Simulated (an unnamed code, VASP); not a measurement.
# One calculation of TlCl, two programs

```
Tl Cl
1.0
     0.00000    3.09843    3.09843
     3.09843    0.00000    3.09843
     3.09843    3.09843    0.00000
Tl Cl
1 1
Cartesian
  0.0000 0.0000 0.0000
  3.0984 3.0984 3.0984
```

The cell comes from a database or a generator and needn't be the stable form of this composition.

Alike in both runs: functional LDA; k mesh 8 × 8 × 8; occupations gaussian, width 0.02 eV; no spin polarisation.

The unnamed code relaxed the structure, and its values are those at the end. VASP's run is a single point on that final structure, the one shown.

```csv
,VASP,unnamed code
version,VASP 6.6.1,unnamed code
potentials or method,"VASP PAW LDA potentials, release 64 (Tl_d, Cl)","scalar-relativistic, plane waves, PAW"
plane-wave cutoff (eV),520,420
valence electrons in the cell,20,20
```

```csv
,VASP,unnamed code,unnamed code less VASP
gap on the k mesh at the Fermi level (eV),1.70,1.73,+0.027
least direct gap on the mesh (eV),1.70,1.73,+0.027
pressure (GPa),0.0,0.0,0.00
```

Caveats: spin-orbit coupling is left out, which as a rule narrows the gap of such compounds by several tenths of an eV. A k mesh can miss the band edges.
